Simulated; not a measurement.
**LuSb2 under changes of volume**

One of the cells (29.818 Å³/atom); the others are scaled copies at fixed shape and fractional positions:

```
Lu Sb
1.0
     1.64289   -3.15505    0.00000
     1.64289    3.15505    0.00000
     0.00000    0.00000    8.62878
Lu Sb
1 2
Direct
  0.00000 0.00000 0.00000
  0.00000 0.50000 0.28857
  0.50000 0.00000 0.71143
```

The cell comes from a database or a generator and needn't be the stable form of this composition.

| Property | Result |
| --- | --- |
| Program | unnamed code |
| Functional | PBE |
| Potentials or basis | built-in PAW |
| Cutoff | 420 eV (not typed: the program's choice for these potentials) |
| k mesh | 9 × 9 × 3 |
| Occupations | fermi-dirac, width 0.05 eV |
| Spin | no spin polarisation |

```tsv
volume (Å³/atom)	energy over the lowest point (meV/atom)	pressure (GPa)	largest force (eV/Å)
28.029	14.17	3.1	0.342
28.625	?	?	?
29.221	0.50	0.7	0.104
29.818	0.00	-0.4	0.004
30.414	3.19	-1.3	0.104
31.010	9.70	-2.1	0.198
31.607	19.21	-2.9	0.286
```

Problem. What does the run at 28.625 Å³/atom give?

Solution. Energy over the lowest point 5.07 meV/atom; pressure 1.8 GPa; largest force 0.219 eV/Å.

Worked out: A Birch-Murnaghan fit of order 3 (a polynomial in V^(-2/3)) to the other rows has its minimum at 29.59 Å³/atom with B0 = V·E''(V) = 51 GPa and B' = 4.1 at fixed shape and positions, which overstates the stiffness. It gives 5.07 meV/atom at 28.625 Å³/atom, against the run's 5.07, and -dE/dV = 1.8 GPa, against 1.8.

Energies are extrapolated to zero smearing.

Cost: 7 timed runs behind this (PBE single point; inputs of 3 atoms) needed 8.2 to 12 s of wall time each (median 8.9 s), on 2 threads of Arm Neoverse V1. Launch command: `dft run input.yaml --threads 2 --pin off --max-ram 5120MiB --backend cpu --events-out ev --progress --plain --runs-dir out`. The hosts were shared, and the program was a development build.
